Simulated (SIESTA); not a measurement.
ZnSO4 under changes of volume

One of the cells (19.362 Å³/atom); the others are scaled copies at fixed shape and fractional positions:

```xyz
6
Lattice="0.0000 3.8728 3.8728 3.8728 0.0000 3.8728 3.8728 3.8728 0.0000" Properties=species:S:1:pos:R:3 pbc="T T T"
Zn    5.8092    5.8092    5.8092
S     0.0000    0.0000    0.0000
O     6.9068    4.7116    4.7116
O     4.7116    6.9068    4.7116
O     6.9068    6.9068    6.9068
O     4.7116    4.7116    6.9068
```

The cell comes from a database or a generator and needn't be the stable form of this composition.

```yaml
Program: SIESTA 5.4.2
Functional: PBEsol
Potentials_or_basis: PseudoDojo 0.4 standard (PBEsol files)
Basis: DZP (energy shift 0.003 Ry; two zetas on semicore shells)
Grid_cutoff: 800 Ry
Energy_shift: 0.003 Ry
k_mesh: 4 × 4 × 4
Occupations: fermi-dirac, width 0.05 eV
Spin: no spin polarisation
```

| volume (Å³/atom) | energy over the lowest point (meV/atom) | pressure (GPa) | gap on the mesh (eV) | largest force (eV/Å) |
| --- | --- | --- | --- | --- |
| 18.200 | ? | ? | ? | ? |
| 18.588 | 53.67 | 10.9 | 5.61 | 3.064 |
| 18.975 | 30.78 | 8.0 | 5.35 | 2.504 |
| 19.362 | 14.60 | 5.4 | 5.10 | 1.995 |
| 19.749 | 4.52 | 3.0 | 4.84 | 1.525 |
| 20.137 | 0.00 | 0.8 | 4.60 | 1.090 |
| 20.524 | 0.34 | -1.1 | 4.35 | 0.679 |

**Question.** What does the run at 18.200 Å³/atom give?

**Answer.** Energy over the lowest point 83.93 meV/atom; pressure 14.2 GPa; gap on the mesh 5.87 eV; largest force 3.663 eV/Å.

Worked out: A Birch-Murnaghan fit of order 3 (a polynomial in V^(-2/3)) to the other rows has its minimum at 20.30 Å³/atom with B0 = V·E''(V) = 103 GPa and B' = 4.4 at fixed shape and positions, which overstates the stiffness. It gives 84.20 meV/atom at 18.200 Å³/atom, against the run's 83.93, and -dE/dV = 14.3 GPa, against 14.2. A straight line through the other rows of the gap, of slope -12.7 eV per unit of ln V (its deformation potential), extrapolates to 5.88 eV, against the run's 5.87.

Energies are extrapolated to zero smearing.

Caveats: short orbitals over semicore shells can move pressures by several GPa; the valence orbitals were made in a potential fitted to the semicore shell under them, which widens gaps by tenths of an eV or more; the basis of atomic orbitals isn't converged, which shifts pressures, moduli and gaps; forces of over 1 eV/Å show positions far from the minimum, so gaps and moduli don't describe the material at rest (some runs).

Run times: 7 timed runs behind this (PBEsol single point; inputs of 6 atoms) needed 29 to 32 s of wall time each (median 30 s), on one thread of Arm Neoverse V2. Launch command of the longest: `siesta < ZnSO4.fdf > ZnSO4.out 2>&1`. The hosts were shared, so the times are rough.
